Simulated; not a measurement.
**HgBr: all-electron results**

```
CELL_PARAMETERS angstrom
-2.37154 2.37154 5.64317
2.37154 -2.37154 5.64317
2.37154 2.37154 -5.64317
ATOMIC_POSITIONS crystal
Hg 0.88496 0.88496 0.00000
Hg 0.11504 0.11504 0.00000
Br 0.65650 0.65650 0.00000
Br 0.34350 0.34350 0.00000
```

Atom numbers follow the list: Hg1, Hg2, Br3, Br4.

The cell is the one relaxed in the Materials Project (mp-23177), not relaxed further here; entries there can be hypothetical.

No spin–orbit coupling, which matters for the heavy atoms here.

All numbers are computed: DFT, r2SCAN, all-electron LAPW, scalar-relativistic; DFT, r2SCAN, PAW with the program's default frozen-core files, scalar-relativistic; DFT, r2SCAN, all-electron PAW with datasets made for the crystal, scalar-relativistic.

For LAPW: a Γ-centred 7×7×7 k mesh, Fermi–Dirac smearing of 0.01 eV, basis error target 0.5 meV/atom, no spin polarisation. PAW takes a cutoff of 500 eV at this cell (files made with PBE, cores remade for this functional). The crystal-made all-electron datasets (AE datasets) take a cutoff of 280 eV at this cell. The runs share mesh, smearing and spin set-up. Values come from LAPW unless marked.

No spin–orbit coupling: at heavy atoms the gradients can be off by tens of per cent for that reason.

| Quantity | Value |
| --- | --- |
| Field gradients Vzz (crystal-made datasets) | Hg1 -51.4 (η = 0.00), Br3 29.41 (η = 0.00) in 10²¹ V/m² |
| Largest force | 0.076 eV/Å on Hg1 |
| Pressure at this cell | -0.30 GPa |
| Bader charges (from the PAW run) | Hg1 +0.45, Br3 -0.45 e |
| Band gap | 2.41 eV, indirect from N (0, 0.5, 0) to the line Γ–M (0.5, 0.5, -0.5) |
| Stress xx, yy, zz (compression positive) | -0.08, -0.08, -0.74 GPa |
| Volume per atom | 31.74 Å³ |

Task: Löwdin charges (with 0.29 e of the cell spilling out of the atomic basis, so their sizes and signs hang on that basis): what does the calculation give?

Result: Hg1 0.74, Br3 -0.59 e.

Task: Give the computed value. Smallest direct gap on the path.

Result: 2.96 eV.

Cost: 3 timed runs behind this (inputs of 4 atoms) took 72 s to 6.5 min of wall time each, on one thread of Arm Neoverse V1. Launch command: `dft run input.yaml --threads 1 --pin off --max-ram 4096MiB --backend cpu --events-out ev --progress --plain --runs-dir out`. The hosts were shared, so the times are rough. The program was a development build.
